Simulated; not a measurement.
Crystal: FeO2.

```
Fe O
1.0
     1.49585    0.86363    4.92114
    -1.49585    0.86363    4.92114
     0.00000   -1.72726    4.92114
Fe O
1 2
Direct
  0.50000 0.50000 0.50000
  0.23208 0.23208 0.23208
  0.76792 0.76792 0.76792
```

The cell comes from a database or a generator and needn't be the stable form of this composition.

Base run:

| Quantity | Value |
| --- | --- |
| Program | unnamed code |
| Functional | LDA |
| Potentials or basis | built-in PAW |
| Cutoff | 420 eV (not typed: the program's choice for these potentials) |
| k mesh | 10 × 10 × 10 |
| Occupations | fermi-dirac, width 0.05 eV |
| Spin | collinear spin, ferromagnetic start |
| Starting moments | [3.0, 0.0, 0.0] μB |
| Hubbard terms | Fe d U = 5 eV |

Its results: band gap on the k mesh none (metal or under the smearing width); pressure -9.7 GPa; net moment 4.00 μB per cell; site moments Fe +3.58; O +0.02 μB; largest force 0.665 eV/Å.

Question: After a change of settings the same cell gave: band gap on the k mesh none (metal or under the smearing width); pressure -5.1 GPa; net moment 4.00 μB per cell; site moments Fe +3.77; O -0.08 μB; largest force 0.335 eV/Å. Which change was it?
A. hubbard terms from Fe d U = 5 eV to none; hubbard projectors from ortho-atomic (the default) to none
B. hubbard terms from Fe d U = 5 eV to Fe d U = 8 eV
C. hubbard terms from Fe d U = 5 eV to Fe d U = 3 eV

Answer: B.

Caveats: the magnetic or orbital state may not be the lowest; a cell with one magnetic atom can't hold antiferromagnetic order, which such compounds often take; the PAW data sets come from PBE, with cores solved anew for the run's functional, which leaves a small shift of forces and pressure; the density of states is complete only up to the lowest level of the last band computed.

Time and hardware: 7 timed runs behind this (inputs of 3 atoms) took 19 s to 6.3 min of wall time each (median 2.7 min), on 2 threads of Arm Neoverse V1. Launch command: `dft run input.yaml --threads 2 --pin off --max-ram 5632MiB --backend cpu --events-out ev --progress --plain --runs-dir out`. The hosts were shared with other jobs. The program was a development build.
